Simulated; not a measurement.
## Density of states of GdSe

```cif
data_structure
_symmetry_space_group_name_H-M 'Fm-3m'
_symmetry_Int_Tables_number 225
_cell_length_a 5.7710
_cell_length_b 5.7710
_cell_length_c 5.7710
_cell_angle_alpha 90.000
_cell_angle_beta 90.000
_cell_angle_gamma 90.000
_cell_volume 192.20
loop_
_atom_site_label
_atom_site_type_symbol
_atom_site_symmetry_multiplicity
_atom_site_Wyckoff_symbol
_atom_site_fract_x
_atom_site_fract_y
_atom_site_fract_z
_atom_site_occupancy
Gd1 Gd 4 a 0.00000 0.00000 0.00000 1
Se1 Se 4 b 0.50000 0.00000 0.00000 1
```

The runs use the primitive cell with vectors (0.000, 2.885, 2.885), (2.885, 0.000, 2.885), (2.885, 2.885, 0.000) Å, to which the k mesh refers.

The cell is COD entry 9008640, as deposited and not checked against the literature; nothing was relaxed.

Where the f shell is localised, expect the real compound to differ from this run without U.

The magnetic state is the one reached from the start moments; no search over orders was made, so it needn't be the ground state.

Spin–orbit coupling is left out, though it moves levels of the heavy atoms by tenths of an eV or more.

These are results of an electronic-structure code, DFT, PBE, all-electron LAPW, scalar-relativistic, not measurements.

Sampling and basis: a Γ-centred 11×11×11 k mesh, Fermi–Dirac smearing of 0.03 eV, basis error target 0.25 meV/atom, spin-polarised from start moments Gd1 7 μB, ending with a cell moment of 6.73 μB.

States per eV and cell, averaged over 0.6 eV, from -7.0 to 6.0 eV, with energies (bin centres) from the Fermi level; empty bins are left out. The partial columns, the largest 5 alone, are projections on Löwdin-orthogonalised atomic shells (those that the program's projection atoms carry: the occupied ones and, for some elements, an empty d or f shell; other empty shells have no column), summed over atoms of an element and both spins. Weights on diffuse s and p shells depend on that basis and aren't pure angular character.

```csv
E (eV),spin-up,spin-down,Gd 4f,Gd 5d,Se 4p,Gd 6s,Se 4s
-6.8,0.01,0.00,0.00,0.00,0.01,0.00,0.00
-6.2,0.45,0.25,0.01,0.15,0.42,0.09,0.01
-5.6,0.92,0.83,0.10,0.28,1.10,0.20,0.02
-5.0,3.62,0.51,2.00,0.38,1.63,0.05,0.01
-4.4,9.80,2.25,9.01,0.75,2.18,0.02,0.02
-3.8,1.32,1.04,0.46,0.39,1.46,0.01,0.01
-3.2,0.49,0.12,0.10,0.08,0.41,0.00,0.00
-2.6,0.06,0.00,0.01,0.01,0.04,0.00,0.00
-2.0,0.01,0.00,0.00,0.01,0.00,0.00,0.00
-1.4,0.11,0.09,0.01,0.17,0.02,0.00,0.00
-0.8,0.22,0.27,0.05,0.38,0.04,0.00,0.00
-0.2,0.37,1.03,0.57,0.68,0.06,0.01,0.00
0.4,0.54,10.23,9.83,0.69,0.07,0.03,0.01
1.0,0.67,0.97,0.66,0.77,0.09,0.04,0.02
1.6,0.81,0.85,0.23,1.10,0.10,0.09,0.05
2.2,1.39,0.79,0.08,1.62,0.14,0.13,0.07
2.8,1.63,1.27,0.06,2.13,0.20,0.26,0.09
3.4,1.56,1.53,0.03,2.12,0.27,0.30,0.11
4.0,0.81,1.46,0.02,1.32,0.26,0.22,0.10
4.6,0.53,1.21,0.01,0.95,0.19,0.14,0.07
5.2,0.36,0.57,0.01,0.32,0.13,0.14,0.02
5.8,0.71,0.41,0.00,0.28,0.16,0.16,0.01
```

Q: Which of the resolved shells contributes most within 0.3 eV of the Fermi level?

A: Gd 4f, with 53 % of all states there; Gd 5d follows with 37 %.

Q: Where is the centre of the filled Gd 4f states between -14 eV and the top of the filled states?

A: -4.35 eV from the Fermi level.

Time and hardware: the run behind this (2 atoms in its input) took 3.5 min on one thread (processor not recorded). The program was a development build.
